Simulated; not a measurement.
# Ag2SnO3: field gradients at two levels of theory

Cell: a computed structure from the Materials Project (it need not be an observed phase).

```xyz
24
Lattice="5.6614 0.0000 0.0000 -2.8307 4.9029 0.0000 0.0000 0.0000 12.7298" Properties=species:S:1:pos:R:3 pbc="T T T"
Ag    1.9211    3.3274    0.0000
Ag    0.9096    1.5755    6.3649
Ag    2.8307    1.6343    3.1824
Ag    1.8192    0.0000    0.0000
Ag   -1.9211    3.3274    6.3649
Ag    3.8422    0.0000    6.3649
Ag    0.0000    3.2686    9.5473
Ag   -0.9096    1.5755    0.0000
Sn    2.8307    1.6343    9.5473
Sn    0.0000    0.0000    9.5473
Sn    0.0000    0.0000    3.1824
Sn    0.0000    3.2686    3.1824
O     2.1910    3.2664   10.6680
O     3.4704    3.2664    8.4267
O     1.0974    1.3722    8.4267
O     1.7371    0.2643   10.6680
O     4.5640    1.3722   10.6680
O    -1.0936    4.6386    2.0618
O     3.9243    0.2643    8.4267
O    -1.7333    3.5307    4.3031
O     1.0936    4.6386    4.3031
O     1.7333    3.5307    2.0618
O    -0.6397    1.6365    2.0618
O     0.6397    1.6365    4.3031
```

Atom numbers follow the list; atoms alike are taken as one site, whose name carries the number of the first.

First run. Computed with an electronic-structure code: DFT, PBE, plane waves and PAW, scalar-relativistic, 420 eV cutoff, Γ-centred 7×7×3 k-points, Fermi–Dirac smearing 0.05 eV.

| site | atom | V_zz (10²¹ V/m²) | η |
| --- | --- | --- | --- |
| Ag1 | 1 | -15.03 | 0.03 |
| Ag3 | 3 | 3.63 | 0.00 |
| Sn9 | 9 | 3.00 | 0.00 |
| Sn10 | 10 | 3.19 | 0.00 |
| O | 13 | -6.71 | 0.06 |

Second run. The same atoms and settings, except that the functional is r2SCAN and the cutoff is 500 eV.

Question: Given the first result, estimate the second.

Answer: 

| site | atom | V_zz | η | change of V_zz |
| --- | --- | --- | --- | --- |
| Ag1 | 1 | -19.12 | 0.02 | -4.09 |
| Ag3 | 3 | 4.14 | 0.00 | +0.51 |
| Sn9 | 9 | 2.93 | 0.00 | -0.07 |
| Sn10 | 10 | 3.10 | 0.00 | -0.09 |
| O | 13 | -6.69 | 0.01 | +0.02 |

The largest change of V_zz is on Ag1, from -15.03 to -19.12. In per cent, |V_zz| changes by +14 to +27 on Ag, -3 to -2 on Sn, 0 on O (all sites that start above 2). Isomer shifts (Sn against SnO₂, from the density at the nucleus and a line fitted to measured compounds for each functional; the lines scatter by about 0.1 mm/s, so smaller changes between functionals mean little): Sn9 0.16 → 0.16 mm/s; Sn10 0.17 → 0.17 mm/s. The first run finds no gap above 0.1 eV, the second does.

Without spin–orbit coupling (the program notes it for Ag and Sn) the gradients can shift by some per cent, and by up to a factor of two, as the program warns.
For the first run: At this cell the principal stresses reach 5 GPa in size with PBE, which can matter for small gradients. With no gap above 0.1 eV, as in a metal, the gradients can converge slowly in k. Semilocal functionals make gaps too small and can close them, so the real compound need not be a metal.
For the second run: With a gap of 0.21 eV under a smearing of 0.05 eV the band edges are partly filled, so small gradients can hang on the smearing and the k-mesh. With these PAW files V_zz is typically within 2 to 3 % of all-electron values, but misses above 10 % occur on Sn.

Cost: of two timed runs behind this (inputs of 24 atoms), the shorter took 2.7 min of wall time and the longer 5 min, on one thread of Arm Neoverse V1. Launch command: `dft run input.yaml --threads 1 --pin off --max-ram 2560MiB --backend cpu --events-out ev --progress --plain --runs-dir out`. The hosts were shared with other jobs. The program was a development build.
